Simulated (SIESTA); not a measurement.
## BaO: relaxation of cell and atoms with PBE

Crystal: BaO.

```xyz
2
Lattice="0.0000 2.7500 2.7500 2.7500 0.0000 2.7500 2.7500 2.7500 0.0000" Properties=species:S:1:pos:R:3 pbc="T T T"
Ba    0.0000    0.0000    0.0000
O     2.7500    2.7500    2.7500
```

| Item | Value |
| --- | --- |
| Program | SIESTA 5.4.2 |
| Task | relaxation of cell and atoms |
| Functional | PBE |
| Potentials or basis | PseudoDojo 0.4 standard (PBE files) |
| Basis | DZP (energy shift 0.003 Ry; two zetas on semicore shells; d shell added on Ba) |
| Grid cutoff | 1200 Ry |
| Energy shift | 0.003 Ry |
| k mesh | 6 × 6 × 6 |
| Occupations | fermi-dirac, width 0.05 eV |
| Spin | no spin polarisation |
| optimiser | Broyden |
| force tolerance | 0.01 eV/Å |
| stress tolerance (GPa) | 0.05 |

```yaml
Relaxed_volume: 21.84 Å³/atom
Relaxed_cell: a = 3.953 Å, b = 3.953 Å, c = 3.953 Å, α = 60.00°, β = 60.00°, γ = 60.00°
Space_group_after_relaxing_to_0.05_Å: Fm-3m (No. 225)
Energy_gained_by_relaxing: 12.6 meV/atom
Ionic_steps: 4
Pressure_after_relaxing: 0.0 GPa
Band_gap_on_the_k_mesh: 2.04 eV, direct
```

The path:
| step | energy change (eV) | largest force (eV/Å) | pressure (GPa) | volume (Å³) |
| --- | --- | --- | --- | --- |
| 1 | 0.0000 | 0.0000 | 4.10 | 41.59 |
| 2 | -0.0027 | 0.0000 | 3.86 | 41.70 |
| 3 | -0.0250 | 0.0000 | 0.26 | 43.51 |
| 4 | -0.0251 | 0.0000 | -0.01 | 43.67 |

Final structure:
```xyz
2
Lattice="0.0000 2.7950 2.7950 2.7950 0.0000 2.7950 2.7950 2.7950 0.0000" Properties=species:S:1:pos:R:3 pbc="T T T"
Ba    0.0000    0.0000    0.0000
O     2.7950    2.7950    2.7950
```

Levels at points of the mesh, in eV from the valence-band top:
```tsv
k point	band 5	band 6	band 7	band 8	band 9	band 10	band 11	band 12
(0.00, 0.00, 0.00)	-10.51	-0.25	-0.25	-0.25	3.43	4.69	4.69	4.69
(0.50, 0.00, 0.00)	-10.61	-1.90	-1.36	-1.36	4.93	7.09	7.09	9.07
(0.00, 0.50, 0.00)	-10.61	-1.90	-1.36	-1.36	4.93	7.09	7.09	9.07
(0.50, 0.50, 0.00)	-11.03	-0.10	-0.10	0.00	2.04	5.91	8.80	9.42
(0.00, 0.00, 0.50)	-10.61	-1.90	-1.36	-1.36	4.93	7.09	7.09	9.07
(0.50, 0.00, 0.50)	-11.03	-0.10	-0.10	0.00	2.04	5.91	8.80	9.42
(0.00, 0.50, 0.50)	-11.03	-0.10	-0.10	0.00	2.04	5.91	8.80	9.42
(0.50, 0.50, 0.50)	-10.61	-1.90	-1.36	-1.36	4.93	7.09	7.09	9.07
```

It took 2.3 min on 1 thread of AMD EPYC 9R45 96-Core Processor (Zen 5) (shared host), peak memory 0.59 GiB.

Caveat: this set's barium file shifts pressures by up to 1 GPa against other sets; spin-orbit coupling is left out, which moves the levels of the heavy elements; the basis of atomic orbitals isn't converged, which shifts pressures, moduli and gaps. A k mesh can miss the band edges.
